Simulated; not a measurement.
The system is CuNi.

```
Cu Ni
1.0
     1.23899    0.71533    4.07152
    -1.23899    0.71533    4.07152
     0.00000   -1.43066    4.07152
Cu Ni
1 1
Cartesian
  0.0000 0.0000 0.0000
  0.0000 0.0000 6.1073
```

The cell comes from a database or a generator and needn't be the stable form of this composition.

| Quantity | Value |
| --- | --- |
| Program | unnamed code |
| Task | relaxation of cell and atoms |
| Functional | PBEsol |
| Dispersion | D4 |
| Potentials or basis | built-in PAW |
| Cutoff | 420 eV (not typed: the program's choice for these potentials) |
| k mesh | 12 × 12 × 12 |
| Occupations | fermi-dirac, width 0.05 eV |
| Spin | collinear spin, ferromagnetic start |
| Starting moments | [0.6, 1.0] μB |

At the start: volume 10.83 Å³/atom.

Task: How do energy, volume and symmetry change on relaxing?

Result: It ends after 5 steps and the volume is 10.54 Å³/atom (-2.6 %); space group R-3m (No. 166, to 0.05 Å); moment 0.00 μB per cell.

The path:
```tsv
step	energy change (eV)	largest force (eV/Å)	volume (Å³)
1	0.0000	0.0000	21.65
2	-0.0075	0.0000	21.37
3	-0.0102	0.0000	21.06
4	-0.0102	0.0000	21.08
5	-0.0099	0.0000	21.08
```

Final structure:
```
Cu Ni
1.0
     1.22695    0.70838    4.04234
    -1.22695    0.70838    4.04234
     0.00000   -1.41676    4.04234
Cu Ni
1 1
Direct
  0.00000 0.00000 0.00000
  0.50000 0.50000 0.50000
```

Caveat: the plane-wave basis is chosen anew once the cell has moved, so the energies of steps on either side of that aren't comparable; pairwise dispersion overbinds metals, which lowers pressure and volume; the PAW data sets come from PBE, with cores solved anew for the run's functional, which leaves a small shift of forces and pressure; the starting moments weren't kept.

The PBEsol+D4 cell relaxation behind this (2 atoms in its input) needed 2 min (wall time) on 2 threads of Intel Xeon at 2.5 GHz (Skylake/Cascade Lake), with a peak memory of 0.5 GiB. Command: `dft run input.yaml --threads 2 --pin off --max-ram 5632MiB --backend cpu --events-out ev --progress --plain --runs-dir out`. The host was shared, so the time is rough. The program was a development build.
